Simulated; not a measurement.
YSnAu, a database entry at a rescaled volume

```
Sn Y Au
1.0
     2.33575    4.04563    0.00000
    -2.33575    4.04563    0.00000
     0.00000    0.00000    7.42985
Sn Y Au
2 2 2
Direct
  0.66670 0.66660 0.47249
  0.33340 0.33330 0.97249
  0.00000 0.00000 0.24980
  0.00000 0.00000 0.74980
  0.66670 0.66660 0.07000
  0.33340 0.33330 0.57000
```

The numbers come from plane-wave PAW DFT: PBE, no spin polarisation, 420 eV, 8×8×5 Γ-centred k points, fermi-dirac occupations (width 0.1 eV). Nothing was relaxed.

**Contacts.** Sn–Au at 2.79 Å: least valence density 0.34 e/Å³ and ELF 0.36 there. Y–Au at 3.01 Å: least valence density 0.21 e/Å³ and ELF 0.16 there. Sn–Y at 3.16 Å: least valence density 0.16 e/Å³ and ELF 0.19 there. Both are smooth PAW fields, read partly inside the augmentation spheres.
**Forces.** The largest is on Au5 (and as large on other atoms): 0.07 eV/Å, components (0.00, 0.00, 0.07). It makes 105° with the line to a nearest neighbour, Sn2 at 2.79 Å.
**Charges.** Bader charges in e: Y +1.60, Sn -0.26, Au -1.34. In the mean Y gives up most and Au takes most.
**Electronic structure.** It is a metal, with about 0.5 states/eV a cell as the mean within 0.25 eV of the Fermi level, mostly Y d (60 %) and Sn p (21 %).
**Stress.** The pressure is 1.7 GPa (compression positive), so with the atoms held at these fractions the cell would first expand.
**Formation energy.** -0.84 eV an atom against the elements' usual phases (free molecules for gases, crystals otherwise, with no correction for O₂ or N₂), so it is bound against them; other compounds may still compete. Relaxing would lower it.

Origin: a database entry at a rescaled volume.

Time and hardware: the run behind this (6 atoms in its input) needed 50 s of wall time on one thread (processor not recorded). The program was a development build.
